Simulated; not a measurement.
A run of the program is set up as follows.

Contents of input.yaml:

```yaml
crystal:
  lattice:
    - [1.579, 0.9116360751, 6.1633333333]
    - [-1.579, 0.9116360751, 6.1633333333]
    - [0.0, -1.8232721501, 6.1633333333]
  atoms:
    - { symbol: W, position: [0.0, 0.0, 0.0] }
    - { symbol: S, position: [0.581, 0.581, 0.581] }
    - { symbol: S, position: [0.7503, 0.7503, 0.7503] }
kpoints:
  mp_grid: { grid: [10, 10, 10] }
  band_path:
    path:
      - [0.0, 0.0, 0.0]
      - [0.5, 0.0, 0.0]
      - [0.5, 0.1812521368, -0.1812521368]
    npoints: 6
scf:
  occupations: { method: fermi_dirac, width: 0.05 }
hamiltonian:
  xc: r2scan
  pseudopotentials: { kind: all_electron, lapw: { basis_error: 0.002 } }
output:
  forces: true
  stress: true
  eigenvalues: true
```

Potentials or basis: all-electron LAPW, scalar-relativistic.

Run with:

```sh
$ dft run input.yaml --threads 2 --pin off --max-ram 8192MiB --backend cpu --events-out ev --progress --plain --runs-dir out
```

Question: Estimate the largest force.

Answer: 0.621 eV/Å.

Question: Predict the band gap along the path.

Answer: 2.09 eV, direct.

Question: Predict the pressure.

Answer: 2.6 GPa.

Levels at the corners of the path, in eV from the valence-band top:
```csv
point,band 31,band 32,band 33,band 34,band 35,band 36
Γ,-1.70,-0.97,-0.50,3.08,3.08,3.41
L,-2.01,-1.24,-1.07,3.17,3.48,4.66
B1,-3.54,-2.48,0.00,2.09,3.47,4.48
```

Caveat: spin-orbit coupling is left out, which moves the levels of the heavy elements. r2SCAN opens gaps a little over a GGA but as a rule still falls short of measured ones.

Time and hardware: a run of the r2SCAN band structure behind this (3 atoms in its input) took 58 s of wall time on 2 threads of Arm Neoverse V2, with a peak memory of 0.65 GiB. The host was shared with other jobs. The program was a development build.
